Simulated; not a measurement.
Geometry optimisation: input, command and trajectory.

```yaml
crystal:
  lattice:
    - [4.0283686667, 0.0, 0.0]
    - [-2.0141843333, 3.4886696011, 0.0]
    - [0.0, 0.0, 5.0949117189]
  atoms:
    - { symbol: Ni, position: [0.6666666667, 0.3333333333, 0.25] }
    - { symbol: Ni, position: [0.0, 0.0, 0.5] }
    - { symbol: Ni, position: [0.0, 0.0, 0.0] }
    - { symbol: Ni, position: [0.3333333333, 0.6666666667, 0.75] }
    - { symbol: Ge, position: [0.3333333333, 0.6666666667, 0.25] }
    - { symbol: Ge, position: [0.6666666667, 0.3333333333, 0.75] }
basis:
  ecutwfc: 420
kpoints:
  mp_grid: { grid: [12, 12, 8] }
hamiltonian:
  xc: pbe
scf:
  occupations: { method: gaussian, width: 0.1 }
output:
  forces: true
  stress: true
  eigenvalues: true
relax:
  adjacent_minimum: "off"
  f_tol: 0.01
  max_steps: 60
  cell: { stress_tol: 0.1 }
```

```bash
dft run input.yaml --threads 1 --pin off --max-ram 2560MiB --backend cpu --events-out ev --progress --plain --runs-dir out
```

All numbers below come from an electronic-structure code, DFT PBE, scalar-relativistic, plane waves, PAW.

Of 4 frames 3 are shown, positions in Å and forces in eV/Å; the SCF threshold varies from step to step. Steps run on the plane waves of an earlier cell, with a Pulay correction in the pressure. The basis is chosen afresh for the last frame, the zero of the energies, and at times for earlier ones too; energy and pressure step there, also at an unchanged geometry. Spin polarisation was left out; whether the Ni atoms would carry moments isn't shown by this run.

```xyz
6
Lattice="4.0284 0.0000 0.0000 -2.0142 3.4887 0.0000 0.0000 0.0000 5.0949" Properties=species:S:1:pos:R:3:forces:R:3 pbc="T T T" step=1 free_energy_over_end_meV_per_atom=0.01 pressure_GPa=0.11
Ni    2.0142    1.1629    1.2737    0.0000    0.0000    0.0000
Ni    0.0000    0.0000    2.5475    0.0000    0.0000    0.0000
Ni    0.0000    0.0000    0.0000    0.0000    0.0000    0.0000
Ni    0.0000    2.3258    3.8212    0.0000    0.0000    0.0000
Ge    0.0000    2.3258    1.2737    0.0000    0.0000    0.0000
Ge    2.0142    1.1629    3.8212    0.0000    0.0000    0.0000
6
Lattice="4.0282 0.0000 0.0000 -2.0141 3.4885 0.0000 0.0000 0.0000 5.0979" Properties=species:S:1:pos:R:3:forces:R:3 pbc="T T T" step=2 free_energy_over_end_meV_per_atom=0.01 pressure_GPa=0.03
Ni    2.0141    1.1628    1.2745    0.0000    0.0000    0.0000
Ni    0.0000    0.0000    2.5489    0.0000    0.0000    0.0000
Ni    0.0000    0.0000    0.0000    0.0000    0.0000    0.0000
Ni    0.0000    2.3257    3.8234    0.0000    0.0000    0.0000
Ge    0.0000    2.3257    1.2745    0.0000    0.0000    0.0000
Ge    2.0141    1.1628    3.8234    0.0000    0.0000    0.0000
6
Lattice="4.0273 0.0000 0.0000 -2.0137 3.4877 0.0000 0.0000 0.0000 5.1013" Properties=species:S:1:pos:R:3:forces:R:3 pbc="T T T" step=4 free_energy_over_end_meV_per_atom=0.00 pressure_GPa=0.01
Ni    2.0137    1.1626    1.2753    0.0000    0.0000    0.0000
Ni    0.0000    0.0000    2.5507    0.0000    0.0000    0.0000
Ni    0.0000    0.0000    0.0000    0.0000    0.0000    0.0000
Ni    0.0000    2.3252    3.8260    0.0000    0.0000    0.0000
Ge    0.0000    2.3252    1.2753    0.0000    0.0000    0.0000
Ge    2.0137    1.1626    3.8260    0.0000    0.0000    0.0000
```

Time: 110 s on 1 thread of Arm Neoverse V1, with other jobs on the host, peak memory 0.56 GiB.